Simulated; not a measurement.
Crystal: PbO (Litharge).

```
CELL_PARAMETERS angstrom
3.99000 0.00000 0.00000
0.00000 3.99000 0.00000
0.00000 0.00000 5.01000
ATOMIC_POSITIONS crystal
Pb 0.50000 0.00000 0.76000
Pb 0.00000 0.50000 0.24000
O 0.50000 0.50000 0.00000
O 0.00000 0.00000 0.00000
```

Base run:

```yaml
Program: an electronic-structure code
Functional: r2SCAN0
Potentials_or_basis: built-in PAW
Cutoff: "500 eV (not typed: the program's choice for these potentials)"
k_mesh: 4 × 4 × 3
Occupations: fermi-dirac, width 0.05 eV
Spin: no spin polarisation
```

Its results: band gap on the k mesh 2.71 eV, indirect (least direct gap 4.22 eV); pressure -2.7 GPa; largest force 0.854 eV/Å.

Task: After a change of settings the same cell gave: band gap on the k mesh 1.75 eV, indirect (least direct gap 3.14 eV); pressure -3.6 GPa; largest force 0.854 eV/Å. Which change was it?
A. functional from r2SCAN0 to r2SCAN50
B. functional from r2SCAN0 to HSE03; cutoff from 500 eV (not typed: the program's choice for these potentials) to 420 eV (not typed: the program's choice for these potentials)
C. functional from r2SCAN0 to HSE06; cutoff from 500 eV (not typed: the program's choice for these potentials) to 420 eV (not typed: the program's choice for these potentials)
D. functional from r2SCAN0 to HSEsol; cutoff from 500 eV (not typed: the program's choice for these potentials) to 420 eV (not typed: the program's choice for these potentials)

Result: D.

Caveats: spin-orbit coupling is left out, which as a rule narrows the gap of such compounds by several tenths of an eV; the PAW data sets come from PBE, with cores solved anew for the run's functional, which leaves a small shift of forces and pressure; the thresholds are loose for stress.

Time and hardware: 7 timed runs behind this (inputs of 4 atoms) took 7 to 11 min of wall time each (median 7.6 min), on 2 threads of Intel Xeon at 2.5 GHz (Skylake/Cascade Lake). Among them: HSEsol band structure, 7.3 min; HSE03 band structure, 7.5 min; HSE06 band structure, 7.6 min; r2SCAN0 band structure, 11 min; r2SCAN50 band structure, 11 min. Each time covers all that its run computed. The hosts were shared with other jobs. The program was a development build.
